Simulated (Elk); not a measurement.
## YRh with the speed of light scaled

```xyz
2
Lattice="3.4070 0.0000 0.0000 0.0000 3.4070 0.0000 0.0000 0.0000 3.4070" Properties=species:S:1:pos:R:3 pbc="T T T"
Y     1.7035    1.7035    1.7035
Rh    0.0000    0.0000    0.0000
```

The cell is entry 2310893 of the Crystallography Open Database, unrelaxed.

All numbers are PBEsol results (scalar-relativistic) from Elk 11.2.3 (with local patches), with a Γ-centred 9×9×9 k mesh, Fermi–Dirac smearing of 0.054 eV, R·Kmax = 7.5, lmax = 8, sphere radii Y 2.64, Rh 2.64 bohr, no spin polarisation. Methods: all-electron APW+lo with Dirac cores.

Elk's basis wasn't converged run by run.

The speed of light is multiplied by the factor in the first column at a fixed cell: 100 is the non-relativistic limit, and factors under 1 make relativity stronger than in nature. Core levels are depths below the Fermi level (valence top where gapped); d and s states are counted within 12 eV under the Fermi level.

```json
{"c/c0": "0.8", "N(EF), interpolated DOS (states/eV/atom)": "0.21", "Rh 3s (eV)": "610.9", "Rh 3p splitting (eV)": "?", "centre of filled d (eV)": "-2.19", "filled s in the sphere (e)": "0.54", "sphere electrons − Z, Rh": "-0.787"}
{"c/c0": "1", "N(EF), interpolated DOS (states/eV/atom)": "0.24", "Rh 3s (eV)": "591.7", "Rh 3p splitting (eV)": "24.87", "centre of filled d (eV)": "-2.27", "filled s in the sphere (e)": "0.50", "sphere electrons − Z, Rh": "-0.772"}
{"c/c0": "1.3", "N(EF), interpolated DOS (states/eV/atom)": "0.26", "Rh 3s (eV)": "578.6", "Rh 3p splitting (eV)": "14.27", "centre of filled d (eV)": "-2.33", "filled s in the sphere (e)": "0.48", "sphere electrons − Z, Rh": "-0.760"}
{"c/c0": "2", "N(EF), interpolated DOS (states/eV/atom)": "0.29", "Rh 3s (eV)": "568.2", "Rh 3p splitting (eV)": "5.88", "centre of filled d (eV)": "-2.37", "filled s in the sphere (e)": "0.46", "sphere electrons − Z, Rh": "-0.750"}
{"c/c0": "100", "N(EF), interpolated DOS (states/eV/atom)": "0.31", "Rh 3s (eV)": "560.9", "Rh 3p splitting (eV)": "0.00", "centre of filled d (eV)": "?", "filled s in the sphere (e)": "0.44", "sphere electrons − Z, Rh": "-0.742"}
```

Problem. Give the missing entry: row "0.8", column "Rh 3p splitting (eV)".

Solution. 40.58.

Problem. What belongs in the row "100", column "centre of filled d (eV)"?

Solution. -2.40.

Problem. How does the Rh 3p splitting scale with c?

Solution. From c/c0 = 0.8 to 2 it falls from 40.58 to 5.88 eV, a power of c^-2.11. First-order theory gives c^−2; the excess comes from higher orders in (Z/c)², which pull the p1/2 state in.

Run times: 5 timed runs behind this (inputs of 2 atoms) took 29 to 33 s of wall time each (median 30 s), on one thread of Arm Neoverse N1. Launch command: `OMP_NUM_THREADS=1 elk`. The hosts were shared, so the times are rough.
